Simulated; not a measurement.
Runs of the program on SnO. It takes space group Pmn2_1 (No. 31, orthorhombic). The conventional cell has a = 3.355 Å, b = 5.674 Å, c = 4.222 Å, α = 90.00°, β = 90.00°, γ = 90.00°. Sn (site symmetry m) is surrounded by 3 O at 2.15 to 2.16 Å. Around O (site symmetry m) lie 3 Sn at 2.15 to 2.16 Å. The cell comes from a database or a generator and needn't be the stable form of this composition.

```tsv
task	level	cutoff (eV)	basis error allowed	gap on the mesh (eV)	pressure (GPa)	largest force (eV/Å)
single point	PBEsol	371	0.001 eV/atom	1.44	-3.1	0.43
band structure	PBEsol	344	0.002 eV/atom	1.44	-3.1	0.43
band structure	r2SCAN	344	0.002 eV/atom	(a)	-3.0	(b)
band structure	LDA	344	0.002 eV/atom	1.47	-5.4	0.74
```

Alike in all rows: potentials or basis all-electron LAPW, scalar-relativistic; no spin polarisation; cell as given; k mesh 8 × 5 × 6; smearing fermi-dirac 0.05 eV.

**Question.** Fill in the values left out.

**Answer.** (a) 1.81; (b) 0.64.

Caveats: spin-orbit coupling is left out, which moves the levels of the heavy elements; the mesh misses the band edges, which the band path finds closer together (some runs); an odd mesh through Γ misses points on the zone boundary, where band edges often lie (some runs).

A k mesh can miss the band edges, and the runs leave out spin-orbit coupling on Sn.

Not every run made on this cell is shown here.

Wall-clock times with 4 atoms in the input: LDA band structure, 40 s; PBEsol band structure, 41 s; r2SCAN band structure, 43 s; PBEsol single point, 1.8 min. They ran on 2 threads of Arm Neoverse V1 or Intel Xeon 6975P-C (Granite Rapids). This isn't a like-for-like benchmark. The hosts were shared with other jobs. The program was a development build.
